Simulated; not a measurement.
# CuPd (Skaergaardite) (Pm-3m): a series of runs, part 2 of 2

Earlier steps stand in the parts before.

**4. Relaxation of cell and atoms, PBEsol+D4**

Contents of input.yaml:

```yaml
crystal:
  lattice:
    - [2.988, 0.0, 0.0]
    - [0.0, 2.988, 0.0]
    - [0.0, 0.0, 2.988]
  atoms:
    - { symbol: Pd, position: [0.5, 0.5, 0.5] }
    - { symbol: Cu, position: [0.0, 0.0, 0.0] }
hamiltonian:
  xc: pbesol
  pseudopotentials: { kind: paw }
  dispersion: d4
kpoints:
  mp_grid: { grid: [9, 9, 9] }
scf:
  occupations: { method: fermi_dirac, width: 0.05 }
output:
  forces: true
  stress: true
  eigenvalues: true
relax:
  f_tol: 0.01
  max_steps: 40
  cell: { stress_tol: 0.05 }
```

Potentials or basis: built-in PAW.

On the command line:

```bash
$ dft run input.yaml --threads 2 --pin off --max-ram 5632MiB --backend cpu --events-out ev --progress --plain --runs-dir out
```

The log of the run:

```text
Warning: RAYON_NUM_THREADS=2 ignored (pool sized by the plan → 2); use --threads N
Engine: dft, x86_64-unknown-linux-gnu
Pseudopotentials: kind: paw
Pseudopotential: Pd, paw, valence charge 18, recommended cutoff 420 eV (normal), Pd.paw
Pseudopotential: Cu, paw, valence charge 19, recommended cutoff 420 eV (normal), Cu.paw
Functional definition: PBEsol
  exchange = pbesol_x
  correlation = pbesol_c
Crystal: 2 atoms, lattice volume = 26.677 Å³
Basis set: ecut = 420 eV, 485 PW (Γ), exchange–correlation on 40×40×40 points (8 copies of the dense FFT grid, shifted against one another)
Bands: 23, of which v1, the nominal top of the filled ones, is band 19 counted from 1 (18 counted from 0)
Symmetry: 48 space group operations
Space group: Pm-3m (ITA 221), of the structure as read, at distance tolerance 3.0e-5 Å
k-points: 35 of 729
Non-local potential: Pd, projectors of the file, l = 0: 2, l = 1: 2, l = 2: 2, l = 3: 1
Non-local potential: Cu, projectors of the file, l = 0: 3, l = 1: 2, l = 2: 3, l = 3: 1
PAW form: soft (Blöchl's): semilocal exchange-correlation on the pseudo side does not see the compensation charge
PAW frozen core: Pd, regenerated for the run's functional, and the local potential with it (the file was generated under x = pbe(κ = 0.804, μ = 0.2195149727645171), c = pbe(β = 0.06672455060314922))
PAW frozen core: Cu, regenerated for the run's functional, and the local potential with it (the file was generated under x = pbe(κ = 0.804, μ = 0.2195149727645171), c = pbe(β = 0.06672455060314922))
PAW one-centre angular grid: Pd, 590 points (default); XC on 64 Gauss nodes
PAW one-centre angular grid: Cu, 590 points (default); XC on 64 Gauss nodes
Initial density: superposition of atomic densities (neutral atoms: chi_scale 0, normalization atom), corrected by the library's trained network
Initial wavefunctions: pseudopotential atomic-orbital guess
Functional: x = pbesol(κ = 0.804, μ = 0.12345679012345678), c = pbesol(β = 0.046)
SCF iter   1: F=—  HF=-13496.227819 eV  |F-HF|=—  |Δ(HF+E_count)|=         —  Δρ=1.53e-2  dr2=3.70e-2  ethr=1.77e-3  ⟨swp⟩=5.9  Hψ=3293  notcnv=0
preconditioner: auto → none  [metal: Δε(μ)=0.020 eV  Ē_g=10.567 eV  σ=0.050 eV  W_gap=0.10  n_scr=6 (ndim 8)  ℏωp=32.9 eV  f_vac=0.000  D(μ)=1.71/eV (n_scr^D=18)  sad-step TF]
SCF iter   2: F=—  HF=-13496.221079 eV  |F-HF|=—  |Δ(HF+E_count)|=   6.74e-3  Δρ=4.83e-3  dr2=5.35e-3  ethr=1.00e-4  ⟨swp⟩=2.3  Hψ=1525  notcnv=0  defer=7
SCF iter   3: F=—  HF=-13496.219904 eV  |F-HF|=—  |Δ(HF+E_count)|=   1.18e-3  Δρ=1.01e-3  dr2=1.27e-4  ethr=1.44e-5  ⟨swp⟩=2.4  Hψ=1253  notcnv=0  defer=7
SCF iter   4: F=—  HF=-13496.219870 eV  |F-HF|=—  |Δ(HF+E_count)|=   3.32e-5  Δρ=2.06e-4  dr2=1.02e-5  ethr=3.44e-7  ⟨swp⟩=1.7  Hψ=970  notcnv=0  defer=7
SCF iter   5: F=—  HF=-13496.219810 eV  |F-HF|=—  |Δ(HF+E_count)|=   6.06e-5  Δρ=2.82e-5  dr2=1.45e-7  ethr=2.77e-8  ⟨swp⟩=2.4  Hψ=1114  notcnv=0  defer=7
SCF iter   6: F=-13496.219810 eV  HF=-13496.219810 eV  |F-HF|=4.84e-10  |Δ(HF+E_count)|=   3.00e-8  Δρ=1.78e-6  dr2=5.17e-10  ethr=2.70e-10  ⟨swp⟩=5.2  Hψ=3099  notcnv=0
SCF 1 converged in 6 iterations: F = -13496.219810 eV  dr2 = 5.17e-10
relax step   1: F+E_penalty+E_count = -13496.21980991 eV  Δ(F+E_penalty+E_count) = +0.000e0 eV  max|allowed force component| = 3.083e-29 eV/Å  Δτ_max = 0.0000 Å  P = -7.729 GPa  Ω = 26.677 Å³  (6 SCF iters, dr2 threshold 1.00e-7 eV, accepted)
Crystal: 2 atoms, lattice volume = 25.494 Å³
Initial density: handed on by an earlier stage of this run
[... 24 lines left out ...]
SCF 3 converged in 6 iterations: F = -13496.249578 eV  dr2 = 3.66e-13
relax step   3: F+E_penalty+E_count = -13496.24957843 eV  Δ(F+E_penalty+E_count) = -2.260e-6 eV  max|allowed force component| = 2.919e-29 eV/Å  Δτ_max = 0.0000 Å  P = -0.021 GPa  Ω = 25.525 Å³  energy of the carried Pulay correction = +5.846e-4 eV  (6 SCF iters, dr2 threshold 1.11e-7 eV, accepted)
Initial wavefunctions: pseudopotential atomic-orbital guess (no wavefunctions were taken with the density)
iter 1 solved again at ethr=1.27e-8 eV; its pass at ethr=3.10e-3 eV (dr2=4.70e-6 eV) is discarded
SCF iter   1: F=—  HF=-13496.248912 eV  |F-HF|=—  |Δ(HF+E_count)|=         —  Δρ=1.11e-4  dr2=4.68e-7  ethr=1.27e-8  ⟨swp⟩=3.5  Hψ=5590  notcnv=0
preconditioner: auto → none  [metal: Δε(μ)=0.011 eV  Ē_g=11.025 eV  σ=0.050 eV  W_gap=0.06  n_scr=6 (ndim 8)  ℏωp=33.7 eV  f_vac=0.000  D(μ)=1.64/eV (n_scr^D=18)]
SCF iter   2: F=—  HF=-13496.248891 eV  |F-HF|=—  |Δ(HF+E_count)|=   2.17e-5  Δρ=5.95e-5  dr2=2.88e-7  ethr=1.27e-9  ⟨swp⟩=2.0  Hψ=1394  notcnv=0
SCF iter   3: F=—  HF=-13496.248891 eV  |F-HF|=—  |Δ(HF+E_count)|=   7.27e-8  Δρ=1.88e-5  dr2=3.11e-8  ethr=7.78e-10  ⟨swp⟩=2.5  Hψ=1124  notcnv=0
SCF iter   4: F=—  HF=-13496.248891 eV  |F-HF|=—  |Δ(HF+E_count)|=   5.95e-9  Δρ=2.34e-6  dr2=4.78e-10  ethr=8.40e-11  ⟨swp⟩=2.0  Hψ=1384  notcnv=0
SCF iter   5: F=—  HF=-13496.248891 eV  |F-HF|=—  |Δ(HF+E_count)|=  2.26e-10  Δρ=5.30e-7  dr2=2.00e-11  ethr=1.29e-12  ⟨swp⟩=2.7  Hψ=1309  notcnv=0
SCF iter   6: F=-13496.248891 eV  HF=-13496.248891 eV  |F-HF|=1.82e-12  |Δ(HF+E_count)|=  9.09e-12  Δρ=8.01e-8  dr2=9.83e-13  ethr=1.00e-12  ⟨swp⟩=5.0  Hψ=3236  notcnv=0
SCF 4 converged in 6 iterations: F = -13496.248891 eV  dr2 = 9.83e-13
relax step   4: F+E_penalty+E_count = -13496.24889064 eV  Δ(F+E_penalty+E_count) = +6.878e-4 eV  max|allowed force component| = 4.733e-29 eV/Å  Δτ_max = 0.0000 Å  P = +0.011 GPa  Ω = 25.525 Å³  stress off target by 1.07e-2 GPa  SCF on the basis re-selected at this cell (its energy is not comparable with the rows above)  (6 SCF iters)
basis re-selected at this cell: Δ(F+E_penalty+E_count) = +6.878e-4 eV, ΔP = +0.031 GPa vs the last step (what re-selecting the basis moved, of the pressure what is left beyond the Pulay correction that the steps carried, after the strain that the cell walked since its last selection, with what the two solves' SCF thresholds leave and, on support functions, any second-order correction that the steps lacked; it is no measure of the basis error at this ecutwfc). This SCF's stress stands 1.07e-2 GPa from its target on what of the cell is left free (relax.cell.stress_tol is 5.00e-2 GPa) and its largest allowed force component is 4.73e-29 eV/Å (relax.f_tol is 1.00e-2 eV/Å): within both
SCF converged after 6 iterations
Free energy (F): -13496.248891 eV
Harris-Foulkes:  -13496.248891 eV  (|F-HF|=1.82e-12)
Internal energy: -13496.235153 eV  (E = F + TS)
E sigma→0 (E₀):  -13496.242022 eV
Entropy (-TS):   -0.013738 eV (-6.869 meV/atom)
Fermi energy:    18.867690 eV
--- Per-component energies (eV) ---
  E_band       = -455.562988
  E_kinetic    = 815.721428
  E_local      = -5745.797398  (includes V_loc(G=0)·N_el)
  E_nonlocal   = 612.213965
  E_hartree    = 2485.352804
  E_xc         = -257.433472
  E_vxc        = -327.535915  (∫ρ·V_xc dr)
  E_paw        = -5312.264210  (= ΣΔE_a)
  E_vpaw       = -780.871212  (= ΣTr[D̂ρ^β])
  E_aug_tail   = 0.000484  (compensation charges beyond the density's cutoff)
  E_ewald      = -6093.919518
  E_disp       = -0.617962  (pairwise vdW)
  E_core_change = 0.508726  (= ΣΔE_core)
  E_smearing   = -0.013738  (= −TS)
  E_closure    = 0.000000  (closes the sum)
  Σ components = -13496.248891   (vs F -13496.248891, Δ=0.00e0)
--- Forces (eV/Å), atoms counted from 1 ---
  atom   1  Pd     0.00000000    -0.00000000    -0.00000000
  atom   2  Cu     0.00000000    -0.00000000     0.00000000
  max |Σ_I F_I| component: 1.07e-28 eV/Å
--- Stress (GPa, compression-positive) ---
        0.010718      -0.000000       0.000000
       -0.000000       0.010718      -0.000000
        0.000000      -0.000000       0.010718
  P = ⅓ Tr σ = 0.0107 GPa (0.107 kbar)
--- Band table (eV; the first three rows and the last of 35) ---
  k-point 0: bands = ["-92.6217", "-64.9531", "-50.1484", "-50.1484", "-50.1484", "-30.6617", "-30.6617", "-30.6617", "10.7036", "14.0361", "14.0361", "16.2917", "16.2917", "16.2917", "17.7205", "17.7205", "18.7605", "18.7605", "18.7605", "27.9353", "27.9353", "27.9353", "35.2700"]
  k-point 1: bands = ["-92.6217", "-64.9522", "-50.1496", "-50.1483", "-50.1483", "-30.6748", "-30.6608", "-30.6608", "10.9495", "14.1362", "14.1629", "16.2892", "16.2892", "16.3578", "17.6148", "17.7623", "18.5270", "18.5270", "18.6871", "26.5944", "28.4438", "28.4438", "35.0625"]
  k-point 2: bands = ["-92.6215", "-64.9501", "-50.1525", "-50.1480", "-50.1480", "-30.7077", "-30.6584", "-30.6584", "11.6534", "14.4244", "14.4810", "16.2985", "16.2985", "16.5476", "17.3113", "17.8773", "17.9814", "17.9814", "18.4786", "24.1281", "29.8046", "29.8046", "34.5522"]
  k-point 34: bands = ["-92.6202", "-64.9318", "-50.1566", "-50.1566", "-50.1566", "-30.7477", "-30.7476", "-30.7476", "14.6179", "14.7544", "14.7544", "16.0830", "16.0830", "16.0943", "17.6012", "17.6012", "18.6036", "18.6036", "24.9051", "25.8511", "26.6020", "26.6020", "29.1309"]
--- Relaxed structure (3 steps of the walk, 3 accepted, 1 SCFs on fresh bases) ---
  F+E_penalty+E_count = -13496.24889064 eV   max|allowed force component| = 4.733e-29 eV/Å   (the final SCF, on the basis selected at the relaxed cell)
  cell:  # Å, volume = 25.5245 Å³
    - [2.9443256733605647, -2.407412430484045e-34, -2.5679065925163143e-34]
    - [1.604941620322695e-35, 2.9443256733605647, 6.419766481290786e-35]
    - [-2.5679065925163143e-34, 6.419766481290786e-35, 2.9443256733605647]
  atoms:
    - { symbol: Pd, position: [0.5000000000000001, 0.5000000000000001, 0.5000000000000001] }
    - { symbol: Cu, position: [-2.0142339612447004e-36, 1.342822640831785e-36, -3.053225193144142e-49] }
```

Wall time 2.8 s (2 threads of Intel Xeon 6975P-C (Granite Rapids), shared host); peak memory 0.35 GiB.

What came out:

- Free energy: -13496.2489 eV
- Relaxed volume: 12.76 Å³/atom
- Relaxed cell: a = 2.944 Å, b = 2.944 Å, c = 2.944 Å, α = 90.00°, β = 90.00°, γ = 90.00°
- Space group after relaxing (to 0.05 Å): Pm-3m (No. 221)
- Energy gained by relaxing: 14.5 meV/atom
- Ionic steps: 4
- Pressure after relaxing: 0.0 GPa
- Band gap on the k mesh: none (metal or under the smearing width)

Step by step:
```
step  energy change (eV)  largest force (eV/Å)  volume (Å³)
   1              0.0000                0.0000        26.68
   2             -0.0298                0.0000        25.49
   3             -0.0298                0.0000        25.52
   4             -0.0291                0.0000        25.52
```

Final structure:
```cif
data_structure
_symmetry_space_group_name_H-M 'P 1'
_symmetry_Int_Tables_number 1
_cell_length_a 2.9443
_cell_length_b 2.9443
_cell_length_c 2.9443
_cell_angle_alpha 90.000
_cell_angle_beta 90.000
_cell_angle_gamma 90.000
_cell_volume 25.52
loop_
_atom_site_label
_atom_site_type_symbol
_atom_site_fract_x
_atom_site_fract_y
_atom_site_fract_z
_atom_site_occupancy
Pd1 Pd 0.50000 0.50000 0.50000 1
Cu1 Cu 0.00000 0.00000 0.00000 1
```

Caveat: the plane-wave basis is chosen anew once the cell has moved, so the energies of steps on either side of that aren't comparable; pairwise dispersion overbinds metals, which lowers pressure and volume; the PAW data sets come from PBE, with cores solved anew for the run's functional, which leaves a small shift of forces and pressure.

**5. Overview**

```tsv
level	gap on the mesh (eV)	pressure (GPa)	relaxed volume (Å³/atom)
PBEsol+D3(BJ)	none	0.0	12.50
PBEsol+D3(BJ)-ATM	none	0.0	12.66
PBEsol+D4	none	0.0	12.76
```

Alike in all rows: task relaxation of cell and atoms; potentials or basis built-in PAW; no spin polarisation; cell relaxed; k mesh 9 × 9 × 9; cutoff (eV) 420; smearing fermi-dirac 0.05 eV.

Caveats: the plane-wave basis is chosen anew once the cell has moved, so the energies of steps on either side of that aren't comparable; pairwise dispersion overbinds metals, which lowers pressure and volume; the PAW data sets come from PBE, with cores solved anew for the run's functional, which leaves a small shift of forces and pressure.

Absolute energies hang on the potentials; compare differences alone.
